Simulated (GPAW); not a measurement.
MnPt3:

```
Pt Mn
1.0
     3.90000    0.00000    0.00000
     0.00000    3.90000    0.00000
     0.00000    0.00000    3.90000
Pt Mn
3 1
Cartesian
  1.9500 1.9500 0.0000
  1.9500 0.0000 1.9500
  0.0000 1.9500 1.9500
  0.0000 0.0000 0.0000
```

Base run:

- Program: GPAW 26.7.0
- Functional: PBE
- Potentials or basis: GPAW PAW data sets (gpaw-data 1.2.1)
- Cutoff: 600 eV
- Basis: pw
- k mesh: 7 × 7 × 7
- Occupations: fermi-dirac, width 0.05 eV
- Spin: collinear spin, ferromagnetic start
- Starting moments: [0.0, 0.0, 0.0, 4.0] μB
- Hubbard terms: Pt d U = 8 eV

Its results: band gap on the k mesh none (metal or under the smearing width); pressure 2.5 GPa; net moment 5.76 μB per cell; site moments Pt +0.64; Mn +3.91 μB.

Q: After a change of settings the same cell gave: band gap on the k mesh none (metal or under the smearing width); pressure 1.8 GPa; net moment 5.22 μB per cell; site moments Pt +0.50; Mn +3.77 μB. Which change was it?
A. hubbard terms from Pt d U = 8 eV to Pt d U = 1 eV
B. hubbard terms from Pt d U = 8 eV to none
C. hubbard terms from Pt d U = 8 eV to Pt d U = 5 eV

A: C.

Caveats: the U is typed as a test and isn't derived for this compound.

Wall-clock times with 4 atoms in the input: PBE single point, 1.9 min; PBE+U single point (7 runs), 1.9 to 2.4 min each. They ran on one thread of Arm Neoverse V2. The times give a sense of scale, and aren't a controlled comparison. The hosts were shared with other jobs, which can slow a run.
